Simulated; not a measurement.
**ZnS: an alloy series on one sublattice**

ZnS, P6_3mc, a = 3.844 Å, c = 6.305 Å. The compound has several low-lying forms, and this is one of them. The program: PBE, PAW, 420 eV, Γ-centred 8×4×4 mesh on 8 atoms, Gaussian smearing 0.02 eV; no spin polarisation. Cd replaces Zn on a share x of its sites in ordered cells of 8 atoms, relaxed within their symmetry; both ends keep this structure, and each row is the lowest of the orders tried at that x (1 to 2). The mixing energy is per mixed site over the two ends.

| x | mixing energy (meV/site) | V (Å³/atom) |
| --- | --- | --- |
| 0.000 | 0.0 | 20.170 |
| 0.250 | 33.3 | 21.545 |
| 0.500 | 37.0 | 22.920 |
| 0.750 | ? | ? |
| 1.000 | 0.0 | 26.032 |

Question: Fit the regular-solution form ΔH = Ω x(1 − x), and V = the straight line between the end volumes + b x(1 − x), to the other rows and predict the missing row.

Answer: With w = x(1 − x): x = 0.250, w = 0.1875, ΔH/w = 178, excess volume -0.090; x = 0.500, w = 0.2500, ΔH/w = 148, excess volume -0.181. Least squares through zero (Σ w·y / Σ w²) gives Ω = 158.7 meV and b = -0.6371 Å³. At face value a random solution would unmix below Ω/2k_B = 920 K. The orders tried at one x differ by up to 26 meV/site, and taking the lowest tends to put Ω under a random alloy's. At x = 0.750, w = 0.1875: ΔH = 29.8 meV/site and V = 24.447 Å³/atom (computed 24.461). The run gave 29.0 meV/site, so the fit is 0.8 meV/site too high, within the rms miss on the fitted rows (3.1 meV/site): the form describes this series only roughly.

The computed energies at x = 0.250 and 0.750 differ by 4.3 meV/site, though both cells hold the same order with the two species exchanged: a skew, which a form symmetric in x can't hold.

2 further runs of this set didn't finish or converge.

Cost: 6 runs of about 24 core-minutes in all, on Arm Neoverse V1 (shared hosts).